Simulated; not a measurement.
## Au: the effect of functional

The system is Au.

```
Au
1.0
     1.40184   -2.53878    0.00000
     1.40184    2.53878    0.00000
     0.00000    0.00000    4.86033
Au
2
Direct
  0.33467 0.66533 0.25000
  0.66533 0.33467 0.75000
```

This isn't the form of Au at room conditions, which is fcc.

The cell isn't the ideal one: volume scaled by 0.98.

Alike in all runs:

- Program: an electronic-structure code
- Task: single point
- Potentials or basis: all-electron LAPW, scalar-relativistic
- Cutoff: 265 eV (chosen from the basis error)
- Basis error allowed: 0.001 eV/atom
- k mesh: 11 × 11 × 6
- Occupations: fermi-dirac, width 0.05 eV
- Spin: no spin polarisation

Question: One run gave: pressure -2.2 GPa; largest force 0.03 eV/Å. Which functional did it use?
A. LDA
B. PBEsol
C. r2SCAN

Answer: B.

```tsv
functional	pressure (GPa)	largest force (eV/Å)
LDA	-6.8	0.02
PBEsol	-2.2	0.03
r2SCAN	2.9	0.02
```

Time and hardware: 3 timed runs behind this (inputs of 2 atoms) needed 1.7 to 2.3 min of wall time each, on one thread of Intel Xeon at 2.5 GHz (Skylake/Cascade Lake). The hosts were shared, so the times are rough. The program was a development build.
